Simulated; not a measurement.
**YS: hydrostatic pressure series**

Computed with DFT PBE, scalar-relativistic, plane waves, PAW. (420 eV cutoff, 14×14×14 k-mesh, Gaussian smearing of 0.10 eV, no spin polarisation)

Reference structure (relaxed):

```
CELL_PARAMETERS angstrom
0.00000 2.76486 2.76486
2.76486 0.00000 2.76486
2.76486 2.76486 0.00000
ATOMIC_POSITIONS crystal
Y 0.50000 0.50000 0.50000
S 0.00000 0.00000 0.00000
```

Cell and atoms are relaxed at each pressure within the symmetry of the start, at zero temperature, so transitions that lower the symmetry aren't seen. The k-mesh given is that at zero pressure and may differ at others.

A cell with an odd number of electrons and no spin polarisation is a metal by construction and may be lower with spin.

Problem. Give the structure at 25 GPa.

Solution.
```
CELL_PARAMETERS angstrom
0.00000 2.60351 2.60351
2.60351 0.00000 2.60351
2.60351 2.60351 0.00000
ATOMIC_POSITIONS crystal
Y 0.50000 0.50000 0.50000
S 0.00000 0.00000 0.00000
```
The structure is cubic, space group Fm-3m (No. 225). Conventional cell: a = 5.207 Å, b = 5.207 Å, c = 5.207 Å, α = 90.00°, β = 90.00°, γ = 90.00°. Around Y (site symmetry m-3m) lie 6 S at 2.60 Å. S (site symmetry m-3m) has 6 Y at 2.60 Å as nearest neighbours.

Timing: 8 of the runs behind this (inputs of 2 atoms) needed 3.7 to 17 s of wall time each (median 6.7 s), on one thread of Arm Neoverse V1 (where recorded). Of these: PBE cell relaxation, 17 s. Some hosts were shared, and the program was a development build.
